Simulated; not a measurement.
GdNi:

```
Gd Ni
1.0
     1.88900   -5.18250    0.00000
     1.88900    5.18250    0.00000
     0.00000    0.00000    4.22100
Gd Ni
2 2
Direct
  0.14000 0.86000 0.75000
  0.86000 0.14000 0.25000
  0.42800 0.57200 0.75000
  0.57200 0.42800 0.25000
```

Base run:

```yaml
Program: an electronic-structure code
Functional: PBE
Potentials_or_basis: built-in PAW
Cutoff: "420 eV (not typed: the program's choice for these potentials)"
k_mesh: 8 × 8 × 6
Occupations: fermi-dirac, width 0.05 eV
Spin: collinear spin, random start
Starting_moments: "[-7.25, 3.97, -0.44, 0.18] μB"
```

Its results: band gap on the k mesh none (metal or under the smearing width); pressure -0.2 GPa; largest force 0.138 eV/Å.

**Question.** After a change of settings the same cell gave: band gap on the k mesh none (metal or under the smearing width); pressure -2.2 GPa; largest force 0.110 eV/Å. Which change was it?
A. spin from collinear spin, random start to collinear spin, ferromagnetic start; moments at the start from [-7.25, 3.97, -0.44, 0.18] to [7.0, 7.0, 1.0, 1.0]
B. spin from collinear spin, random start to no spin polarisation
C. spin from collinear spin, random start to collinear spin, ferrimagnetic start; moments at the start from [-7.25, 3.97, -0.44, 0.18] to [7.0, -3.5, 1.0, -0.5]
D. spin from collinear spin, random start to collinear spin, antiferromagnetic start; moments at the start from [-7.25, 3.97, -0.44, 0.18] to [7.0, -7.0, 1.0, -1.0]

**Answer.** B.

Caveats: without U or exact exchange the f levels are misplaced, which can close gaps and shift moments and volumes; spin-orbit coupling is left out, which moves the levels of the heavy elements (some runs).

Cost: 5 timed runs behind this (PBE single point; inputs of 4 atoms) took 38 to 91 s of wall time each (median 72 s), on 2 threads of Arm Neoverse V2. Launch command: `dft run input.yaml --threads 2 --pin off --max-ram 5632MiB --backend cpu --events-out ev --progress --plain --runs-dir out`. The hosts were shared with other jobs. The program was a development build.
